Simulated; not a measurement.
**HfS2: elastic constants**

Aim: for HfS2, relax to small forces and stress and compute the elastic constants.

Program: an electronic-structure code. Level of theory: DFT PBE+D3(BJ), scalar-relativistic, plane waves, PAW. These are calculated values, not measurements.

1 further run of the same task is left out (set aside as unsound or not needed).

**The experiment to reproduce.**

HfS₂, 1T phase (P-3m1): measured values for comparison with calculation

The lattice constants are a = 3.63 Å and c = 5.86 Å for the bulk crystal, quoted from earlier experiment [1, 2]. They suit a check of the relaxed one-layer cell, where c mainly tests the treatment of interlayer dispersion forces.

For the fundamental gap, which is indirect, the quoted experimental values are 1.96, 1.87 and 1.80 eV [1, 2]. This spread of 0.16 eV limits how finely a computed gap can be judged.

The absorption edge of bulk-like flakes moves by −5.13 meV/kbar under hydrostatic pressure at room temperature [1, 2]. The edge was found by extrapolating the squared absorption to zero, and the slope comes from a linear fit. With the help of calculations, the edge is attributed to the direct transition at Γ [1, 2]. The coefficient should therefore be set beside the computed shift of that transition, not that of the indirect gap.

Raman scattering on bulk crystals grown by vapour transport gives linear pressure coefficients of 2.14 cm⁻¹/GPa for the Eg mode, below the first pressure-driven transition, and 4.36 cm⁻¹/GPa for A1g, both at room temperature [3]. Calculated slopes are best taken from 1T cells relaxed at each pressure.

A refractive index of about 2.5 across the measured visible range was derived from the reflectance of a thick flake [4]. It is a single rough value for the whole range, and the reflectance of about 5.6% quoted with it does not match such an index, so it should not be used to judge a calculation.

Sources

[1] "Stress-Tuned Optical Transitions in Layered 1T-MX2 (M= Hf, Zr, Sn; X= S, Se) Crystals" (2022, arXiv:2210.12074)
[2] "Stress-Tuned Optical Transitions in Layered 1T-MX2 (M=Hf, Zr, Sn; X=S, Se) Crystals" (2022, doi:10.3390/nano12193433)
[3] "Pressure-driven phase transitions in bulk HfS$_2$" (2021, arXiv:2110.10991)
[4] "Strain-engineered inverse charge-funnelling in layered semiconductors" (2018, arXiv:1801.09434)

Compared below:

From “Stress-Tuned Optical Transitions in Layered 1T-MX2 (M=Hf, Zr, Sn; X=S, Se) Crystals”, 2022, pmc:9565717, for a bulk crystal of HfS2: lattice constant a 3.63 Å; lattice constant c 5.86 Å.

How close the calculation comes is told below.

## (1) Starting point

Symmetry: P-3m1, No. 164, trigonal system. Conventional cell: a = 3.606 Å, b = 3.606 Å, c = 5.770 Å, α = 90.00°, β = 90.00°, γ = 120.00°. Hf (site symmetry -3m) is surrounded by 6 S at 2.54 Å. Around S (site symmetry 3m) lie 3 Hf at 2.54 Å.

Structure file:

```
Hf S
1.0
     3.60635    0.00000    0.00000
    -1.80317    3.12319    0.00000
     0.00000    0.00000    5.77011
Hf S
1 2
Direct
  0.00000 0.00000 0.00000
  0.66667 0.33333 0.74765
  0.33333 0.66667 0.25235
```

It goes back to an entry of the Materials Project.

It is the result of an earlier relaxation at this level (volume 21.66 Å³/atom; gap on the mesh: 0.89 eV).

## (2) Relaxing to 0.001 eV/Å

The response runs start from a cell at rest, found with their own mesh and filling of the bands.

The input, input.yaml:

```yaml
crystal:
  lattice:
    - [3.6063453043, 0.0, 0.0]
    - [-1.8031726522, 3.1231866484, 0.0]
    - [0.0, 0.0, 5.7701088685]
  atoms:
    - { symbol: Hf, position: [0.0, 0.0, 0.0] }
    - { symbol: S, position: [0.6666666667, 0.3333333333, 0.7476470505] }
    - { symbol: S, position: [0.3333333333, 0.6666666667, 0.2523529495] }
basis:
  ecutwfc: 420
kpoints:
  mp_grid: { grid: [9, 9, 6] }
hamiltonian:
  xc: pbe
  dispersion: d3bj
scf:
  occupations: { method: fixed }
output:
  forces: true
  stress: true
  eigenvalues: true
relax:
  adjacent_minimum: "off"
  f_tol: 0.001
  max_steps: 60
  cell: { stress_tol: 0.01 }
```

Run with:

```
$ dft run input.yaml --threads 1 --pin off --max-ram 2560MiB --backend cpu --events-out ev --progress --plain --runs-dir out
```

What it wrote:

```text
Warning: RAYON_NUM_THREADS=1 ignored (pool sized by the plan → 1); use --threads N
Engine: dft, aarch64-unknown-linux-gnu
Pseudopotentials: kind: paw
Pseudopotential: Hf, paw, valence charge 26, recommended cutoff 420 eV (normal), Hf.paw
Pseudopotential: S, paw, valence charge 6, recommended cutoff 420 eV (normal), S.paw
Functional definition: PBE
  parameter kappa = 0.804
  parameter beta = 0.06672455060314922
  exchange = pbe_x(kappa = kappa, mu = beta*pi^2/3)
  correlation = pbe_c(beta = beta)
Crystal: 3 atoms, lattice volume = 64.990 Å³
Basis set: ecut = 420 eV, 1243 PW (Γ), exchange–correlation on 50×50×80 points (8 copies of the dense FFT grid, shifted against one another)
Bands: 23, of which v1, the nominal top of the filled ones, is band 19 counted from 1 (18 counted from 0)
Symmetry: 12 space group operations
Space group: P-3m1 (ITA 164), of the structure as read, at distance tolerance 4.0e-5 Å
k-points: 62 of 486
Non-local potential: Hf, projectors of the file, l = 0: 3, l = 1: 2, l = 2: 2, l = 3: 3
Non-local potential: S, projectors of the file, l = 0: 2, l = 1: 2, l = 2: 2
PAW form: soft (Blöchl's): semilocal exchange-correlation on the pseudo side does not see the compensation charge
PAW one-centre angular grid: Hf, 590 points (default); XC on 64 Gauss nodes
PAW one-centre angular grid: S, 110 points (default); XC on 64 Gauss nodes
Initial density: superposition of atomic densities (neutral atoms: chi_scale 0, normalization atom), corrected by the library's trained network
Initial wavefunctions: pseudopotential atomic-orbital guess
Functional: x = pbe(κ = 0.804, μ = 0.2195149727645171), c = pbe(β = 0.06672455060314922)
SCF iter   1: F=—  HF=-17531.163369 eV  |F-HF|=—  |Δ(HF+E_count)|=         —  Δρ=1.39e-3  dr2=5.36e-4  ethr=1.77e-3  ⟨swp⟩=4.9  Hψ=5357  notcnv=0  defer=114
preconditioner: auto → Resta (q_TF=auto, 2.495 Å⁻¹)  ε∞=5.6  [insulator: Δε(μ)=0.888 eV  Ē_g=11.755 eV  n_scr=22 (ndim 8)  ℏωp=25.2 eV  f_vac=0.047  ε∞_Penn≈5.6]
SCF iter   2: F=—  HF=-17531.163065 eV  |F-HF|=—  |Δ(HF+E_count)|=   3.04e-4  Δρ=8.47e-4  dr2=2.30e-4  ethr=1.41e-6  ⟨swp⟩=2.8  Hψ=3345  notcnv=0  defer=120
SCF iter   3: F=—  HF=-17531.163394 eV  |F-HF|=—  |Δ(HF+E_count)|=   3.29e-4  Δρ=2.01e-4  dr2=8.29e-5  ethr=6.07e-7  ⟨swp⟩=2.0  Hψ=2271  notcnv=0  defer=120
SCF iter   4: F=—  HF=-17531.163475 eV  |F-HF|=—  |Δ(HF+E_count)|=   8.15e-5  Δρ=9.07e-5  dr2=1.58e-5  ethr=2.18e-7  ⟨swp⟩=2.0  Hψ=1584  notcnv=0
SCF iter   5: F=—  HF=-17531.163478 eV  |F-HF|=—  |Δ(HF+E_count)|=   2.88e-6  Δρ=3.61e-5  dr2=1.16e-6  ethr=4.17e-8  ⟨swp⟩=2.0  Hψ=1798  notcnv=0
SCF iter   6: F=—  HF=-17531.163478 eV  |F-HF|=—  |Δ(HF+E_count)|=   2.28e-7  Δρ=1.66e-5  dr2=1.79e-7  ethr=3.05e-9  ⟨swp⟩=2.0  Hψ=2604  notcnv=0
SCF iter   7: F=-17531.163478 eV  HF=-17531.163478 eV  |F-HF|=4.30e-8  |Δ(HF+E_count)|=   1.17e-7  Δρ=8.48e-6  dr2=6.40e-8  ethr=2.63e-10  ⟨swp⟩=6.6  Hψ=6326  notcnv=0
SCF 1 converged in 7 iterations: F = -17531.163478 eV  dr2 = 6.40e-8
relax step   1: F+E_penalty+E_count = -17531.16347845 eV  Δ(F+E_penalty+E_count) = +0.000e0 eV  max|allowed force component| = 7.474e-4 eV/Å  Δτ_max = 0.0000 Å  P = -0.015 GPa  Ω = 64.990 Å³  (7 SCF iters, dr2 threshold 1.00e-7 eV, accepted)
Crystal: 3 atoms, lattice volume = 64.928 Å³
Initial density: handed on by an earlier stage of this run
Initial wavefunctions: those handed on with the density
iter 1 solved again at ethr=5.92e-8 eV; its pass at ethr=3.10e-3 eV (dr2=2.25e-5 eV) is discarded
SCF iter   1: F=—  HF=-17531.163398 eV  |F-HF|=—  |Δ(HF+E_count)|=         —  Δρ=9.88e-5  dr2=2.13e-5  ethr=5.92e-8  ⟨swp⟩=2.0  Hψ=6419  notcnv=0  defer=3
preconditioner: auto → Resta (q_TF=auto, 2.495 Å⁻¹)  ε∞=5.6  [insulator: Δε(μ)=0.879 eV  Ē_g=11.754 eV  n_scr=22 (ndim 8)  ℏωp=25.2 eV  f_vac=0.045  ε∞_Penn≈5.6]
SCF iter   2: F=—  HF=-17531.163492 eV  |F-HF|=—  |Δ(HF+E_count)|=   9.43e-5  Δρ=4.47e-5  dr2=2.91e-6  ethr=5.61e-8  ⟨swp⟩=2.0  Hψ=1752  notcnv=0
SCF iter   3: F=—  HF=-17531.163488 eV  |F-HF|=—  |Δ(HF+E_count)|=   4.56e-6  Δρ=1.56e-5  dr2=3.51e-7  ethr=7.65e-9  ⟨swp⟩=2.3  Hψ=2162  notcnv=0
SCF iter   4: F=—  HF=-17531.163488 eV  |F-HF|=—  |Δ(HF+E_count)|=   6.03e-8  Δρ=9.34e-6  dr2=6.94e-8  ethr=9.23e-10  ⟨swp⟩=2.0  Hψ=2604  notcnv=0
SCF iter   5: F=—  HF=-17531.163488 eV  |F-HF|=—  |Δ(HF+E_count)|=   1.43e-8  Δρ=3.73e-6  dr2=9.96e-9  ethr=1.83e-10  ⟨swp⟩=2.0  Hψ=2349  notcnv=0
SCF iter   6: F=-17531.163488 eV  HF=-17531.163488 eV  |F-HF|=6.08e-10  |Δ(HF+E_count)|=   8.53e-9  Δρ=8.65e-7  dr2=4.56e-10  ethr=1.93e-12  ⟨swp⟩=4.8  Hψ=7583  notcnv=0
SCF 2 converged in 6 iterations: F = -17531.163488 eV  dr2 = 4.56e-10
relax step   2: F+E_penalty+E_count = -17531.16348754 eV  Δ(F+E_penalty+E_count) = -9.088e-6 eV  max|allowed force component| = 3.943e-3 eV/Å  Δτ_max = 0.0014 Å  P = +0.000 GPa  Ω = 64.928 Å³  energy of the carried Pulay correction = +9.281e-6 eV  (6 SCF iters, dr2 threshold 7.32e-10 eV, rejected (line search))
Crystal: 3 atoms, lattice volume = 64.963 Å³
iter 1 solved again at ethr=1.85e-8 eV; its pass at ethr=3.10e-3 eV (dr2=7.05e-6 eV) is discarded
SCF iter   1: F=—  HF=-17531.163389 eV  |F-HF|=—  |Δ(HF+E_count)|=         —  Δρ=5.67e-5  dr2=6.65e-6  ethr=1.85e-8  ⟨swp⟩=2.0  Hψ=6443  notcnv=0
preconditioner: auto → Resta (q_TF=auto, 2.495 Å⁻¹)  ε∞=5.6  [insulator: Δε(μ)=0.885 eV  Ē_g=11.754 eV  n_scr=22 (ndim 8)  ℏωp=25.2 eV  f_vac=0.045  ε∞_Penn≈5.6]
SCF iter   2: F=—  HF=-17531.163486 eV  |F-HF|=—  |Δ(HF+E_count)|=   9.74e-5  Δρ=2.72e-5  dr2=9.74e-7  ethr=1.75e-8  ⟨swp⟩=2.0  Hψ=1755  notcnv=0
SCF iter   3: F=—  HF=-17531.163485 eV  |F-HF|=—  |Δ(HF+E_count)|=   1.63e-6  Δρ=9.89e-6  dr2=1.43e-7  ethr=2.56e-9  ⟨swp⟩=2.0  Hψ=2231  notcnv=0
SCF iter   4: F=—  HF=-17531.163485 eV  |F-HF|=—  |Δ(HF+E_count)|=   2.06e-8  Δρ=5.75e-6  dr2=2.77e-8  ethr=3.78e-10  ⟨swp⟩=2.0  Hψ=2583  notcnv=0
SCF iter   5: F=—  HF=-17531.163485 eV  |F-HF|=—  |Δ(HF+E_count)|=   3.11e-9  Δρ=2.41e-6  dr2=4.09e-9  ethr=7.30e-11  ⟨swp⟩=2.0  Hψ=2342  notcnv=0
SCF iter   6: F=—  HF=-17531.163485 eV  |F-HF|=—  |Δ(HF+E_count)|=   4.45e-9  Δρ=5.57e-7  dr2=2.02e-10  ethr=1.08e-11  ⟨swp⟩=2.0  Hψ=2129  notcnv=0
SCF iter   7: F=—  HF=-17531.163485 eV  |F-HF|=—  |Δ(HF+E_count)|=  3.49e-10  Δρ=8.27e-8  dr2=6.46e-12  ethr=1.00e-12  ⟨swp⟩=2.0  Hψ=2022  notcnv=0
SCF iter   8: F=-17531.163485 eV  HF=-17531.163485 eV  |F-HF|=1.09e-11  |Δ(HF+E_count)|=  1.82e-11  Δρ=3.32e-8  dr2=9.98e-13  ethr=1.00e-12  ⟨swp⟩=6.3  Hψ=7364  notcnv=0
SCF 3 converged in 8 iterations: F = -17531.163485 eV  dr2 = 9.98e-13
relax step   3: F+E_penalty+E_count = -17531.16348466 eV  Δ(F+E_penalty+E_count) = -6.205e-6 eV  max|allowed force component| = 9.260e-4 eV/Å  Δτ_max = 0.0004 Å  P = +0.002 GPa  Ω = 64.963 Å³  energy of the carried Pulay correction = +4.095e-6 eV  (8 SCF iters, accepted)
Initial wavefunctions: pseudopotential atomic-orbital guess (no wavefunctions were taken with the density)
iter 1 solved again at ethr=2.94e-7 eV; its pass at ethr=3.10e-3 eV (dr2=1.12e-4 eV) is discarded
SCF iter   1: F=—  HF=-17531.163383 eV  |F-HF|=—  |Δ(HF+E_count)|=         —  Δρ=1.23e-6  dr2=2.04e-9  ethr=2.94e-7  ⟨swp⟩=3.0  Hψ=9216  notcnv=0  defer=120
eigensolver tolerance schedule: the retry pair's looser diagonalisation over-reported the residual by 54865.26 of it (diagonalisation noise at an unbounded share of the residual, at the tolerance the schedule requests for it); recorded, not acted on — ethr = c·dr2/N_el stays at c = 1.0e-1
preconditioner: auto → Resta (q_TF=auto, 2.495 Å⁻¹)  ε∞=5.6  [insulator: Δε(μ)=0.884 eV  Ē_g=11.754 eV  n_scr=22 (ndim 8)  ℏωp=25.2 eV  f_vac=0.045  ε∞_Penn≈5.6]
SCF iter   2: F=—  HF=-17531.163480 eV  |F-HF|=—  |Δ(HF+E_count)|=   9.71e-5  Δρ=7.09e-7  dr2=6.35e-10  ethr=5.37e-12  ⟨swp⟩=3.6  Hψ=3829  notcnv=0  defer=28
SCF iter   3: F=—  HF=-17531.163480 eV  |F-HF|=—  |Δ(HF+E_count)|=  9.46e-11  Δρ=4.46e-7  dr2=2.26e-10  ethr=1.67e-12  ⟨swp⟩=1.1  Hψ=1479  notcnv=0  defer=28
SCF iter   4: F=—  HF=-17531.163480 eV  |F-HF|=—  |Δ(HF+E_count)|=  1.82e-11  Δρ=1.46e-7  dr2=1.10e-11  ethr=1.00e-12  ⟨swp⟩=2.0  Hψ=1792  notcnv=0  defer=28
SCF iter   5: F=—  HF=-17531.163480 eV  |F-HF|=—  |Δ(HF+E_count)|=  7.28e-12  Δρ=7.75e-8  dr2=6.03e-12  ethr=1.00e-12  ⟨swp⟩=1.0  Hψ=1426  notcnv=0  defer=28
SCF iter   6: F=—  HF=-17531.163480 eV  |F-HF|=—  |Δ(HF+E_count)|=    0.00e0  Δρ=3.83e-8  dr2=2.47e-12  ethr=1.00e-12  ⟨swp⟩=1.0  Hψ=1426  notcnv=0  defer=28
SCF iter   7: F=—  HF=-17531.163480 eV  |F-HF|=—  |Δ(HF+E_count)|=    0.00e0  Δρ=2.68e-8  dr2=1.28e-12  ethr=1.00e-12  ⟨swp⟩=6.8  Hψ=6351  notcnv=0
SCF iter   8: F=-17531.163480 eV  HF=-17531.163480 eV  |F-HF|=0.00e0  |Δ(HF+E_count)|=  3.64e-12  Δρ=1.59e-8  dr2=3.91e-13  ethr=1.00e-12  ⟨swp⟩=4.0  Hψ=4820  notcnv=0
SCF 4 converged in 8 iterations: F = -17531.163480 eV  dr2 = 3.91e-13
relax step   4: F+E_penalty+E_count = -17531.16348029 eV  Δ(F+E_penalty+E_count) = +4.363e-6 eV  max|allowed force component| = 9.287e-4 eV/Å  Δτ_max = 0.0000 Å  P = +0.002 GPa  Ω = 64.963 Å³  stress off target by 4.01e-3 GPa  SCF on the basis re-selected at this cell (its energy is not comparable with the rows above)  (8 SCF iters)
basis re-selected at this cell: Δ(F+E_penalty+E_count) = +4.363e-6 eV, ΔP = -0.000 GPa vs the last step (what re-selecting the basis moved, of the pressure what is left beyond the Pulay correction that the steps carried, after the strain that the cell walked since its last selection, with what the two solves' SCF thresholds leave and, on support functions, any second-order correction that the steps lacked; it is no measure of the basis error at this ecutwfc). This SCF's stress stands 4.01e-3 GPa from its target on what of the cell is left free (relax.cell.stress_tol is 1.00e-2 GPa) and its largest allowed force component is 9.29e-4 eV/Å (relax.f_tol is 1.00e-3 eV/Å): within both
SCF converged after 8 iterations
Free energy (F): -17531.163480 eV
Harris-Foulkes:  -17531.163480 eV  (|F-HF|=0.00e0)
Internal energy: -17531.163480 eV  (E = F + TS)
E sigma→0 (E₀):  -17531.163480 eV
Fermi energy:    9.661696 eV
--- Per-component energies (eV) ---
  E_band       = -190.596173
  E_kinetic    = 635.151133
  E_local      = -8014.026968  (includes V_loc(G=0)·N_el)
  E_nonlocal   = -1186.765359
  E_hartree    = 3700.676528
  E_xc         = -494.424353
  E_vxc        = -441.243191  (∫ρ·V_xc dr)
  E_paw        = -8127.522398  (= ΣΔE_a)
  E_vpaw       = 1414.935186  (= ΣTr[D̂ρ^β])
  E_aug_tail   = 0.000002  (compensation charges beyond the density's cutoff)
  E_ewald      = -4043.229678
  E_disp       = -1.022386  (pairwise vdW)
  E_smearing   = -0.000000  (= −TS)
  E_closure    = 0.000000  (closes the sum)
  Σ components = -17531.163480   (vs F -17531.163480, Δ=0.00e0)
--- Forces (eV/Å), atoms counted from 1 ---
  atom   1  Hf    -0.00000000    -0.00000000     0.00000000
  atom   2  S     -0.00000000     0.00000000    -0.00092867
  atom   3  S      0.00000000    -0.00000000     0.00092867
  max |Σ_I F_I| component: 9.25e-18 eV/Å
--- Stress (GPa, compression-positive) ---
        0.004014      -0.000000       0.000000
       -0.000000       0.004014       0.000000
        0.000000       0.000000      -0.003091
  P = ⅓ Tr σ = 0.0016 GPa (0.016 kbar)
--- Band table (eV; the first three rows and the last of 62) ---
  k-point 0: bands = ["-52.4545", "-21.1461", "-21.0306", "-21.0306", "-3.6883", "-2.5853", "-2.4122", "-2.3932", "-2.3932", "-2.3833", "-2.3833", "-2.3722", "-1.6850", "4.5841", "6.7540", "6.7540", "9.4849", "9.4849", "9.6617", "11.5128", "11.5128", "12.0662", "14.8208"]
  k-point 1: bands = ["-52.4545", "-21.1462", "-21.0306", "-21.0306", "-3.6276", "-2.6036", "-2.4122", "-2.3932", "-2.3932", "-2.3833", "-2.3833", "-2.3722", "-1.7819", "4.8272", "6.7674", "6.7674", "9.1578", "9.4391", "9.4391", "11.4988", "11.4988", "12.2044", "14.9462"]
  k-point 2: bands = ["-52.4545", "-21.1464", "-21.0306", "-21.0306", "-3.4779", "-2.6670", "-2.4122", "-2.3932", "-2.3932", "-2.3832", "-2.3832", "-2.3722", "-1.9711", "5.4411", "6.7950", "6.7950", "8.1788", "9.3494", "9.3494", "11.4705", "11.4705", "12.3382", "15.2173"]
  k-point 61: bands = ["-52.4464", "-21.1745", "-21.1745", "-21.0996", "-2.5063", "-2.5063", "-2.3998", "-2.3994", "-2.3915", "-2.3915", "-2.3765", "-1.9159", "-1.9159", "5.7225", "5.7225", "5.8123", "7.1946", "7.6991", "7.6991", "12.3672", "12.8140", "12.8140", "15.8887"]
--- Relaxed structure (3 steps of the walk, 2 accepted, 1 SCFs on fresh bases) ---
  F+E_penalty+E_count = -17531.16348029 eV   max|allowed force component| = 9.287e-4 eV/Å   (the final SCF, on the basis selected at the relaxed cell)
  cell:  # Å, volume = 64.9628 Å³
    - [3.6060528971503207, 2.886528772983181e-11, -3.97671615270458e-20]
    - [-1.8030264486001584, 3.1229334163082187, -3.663239124846047e-31]
    - [-6.362697746261566e-20, -3.6735052567119827e-20, 5.768591436827366]
  atoms:
    - { symbol: Hf, position: [-2.4026536551733166e-35, 2.5693975435406772e-36, 6.263325916340721e-21] }
    - { symbol: S, position: [0.6666666666666665, 0.33333333333333326, 0.7475704891030315] }
    - { symbol: S, position: [0.3333333333333333, 0.6666666666666665, 0.25242951089696847] }
```

Wall time 24 s (1 thread of an Arm CPU, shared host); peak memory 0.38 GiB.

Step by step:

```csv
step,energy from step 1 (eV/cell),largest force component (eV/Å),pressure (GPa),volume (Å³)
1,0.0000,0.0007,-0.01,64.99
2,0.0000,0.0039,0.00,64.93
3,0.0000,0.0009,0.00,64.96
4,0.0000,0.0009,0.00,64.96
```

Step 1 is the start. Step 4 repeats the geometry before it on a plane-wave basis chosen anew for that cell, so its energy need not be comparable with the rows above. Step 2 was tried and not accepted.

|  | before | after | change |
| --- | --- | --- | --- |
| a (Å) | 3.606 | 3.606 | 0.0 % |
| b (Å) | 3.606 | 3.606 | 0.0 % |
| c (Å) | 5.770 | 5.769 | 0.0 % |
| volume (Å³/atom) | 21.66 | 21.65 | 0.0 % |
| shortest distance (Å) | 2.541 | 2.541 | 0.0 % |
| space group (0.01 Å) | P-3m1 | P-3m1 | same |

The run keeps the 12 symmetry operations of the start, so it could not have lowered the symmetry.

[end of part 1 of 2]
